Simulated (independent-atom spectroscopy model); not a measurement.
Calculated for a thin film: kinematic factor at the mean atomic weight, Rutherford cross section in the laboratory frame with L'Ecuyer screening, area = atoms × cross section. Energy loss, isotope splitting and nuclear resonances are left out, resolution is ideal, and atoms about as light as the ion give no peak. Conditions: 2 MeV ⁴He ions, scattering angle 120°.

Question: Which composition gives this spectrum?

| energy (keV) | relative intensity |
| --- | --- |
| 1780 | 65.5 |
| 1870 | 100.0 |

In this model the signal per atom, relative to the largest, is 0.393 for the peak at 1780, 1.00 for the peak at 1870.

A. Hf₃Rh₅
B. HfRh
C. HfRh₃
D. Hf₂Rh

Answer: A. Assignments: 1780 Rh, 1870 Hf. Intensity over signal per atom gives Rh 65.5/0.393 ≈ 170, Hf 100.0/1.00 ≈ 100, in the ratio 5 : 3.
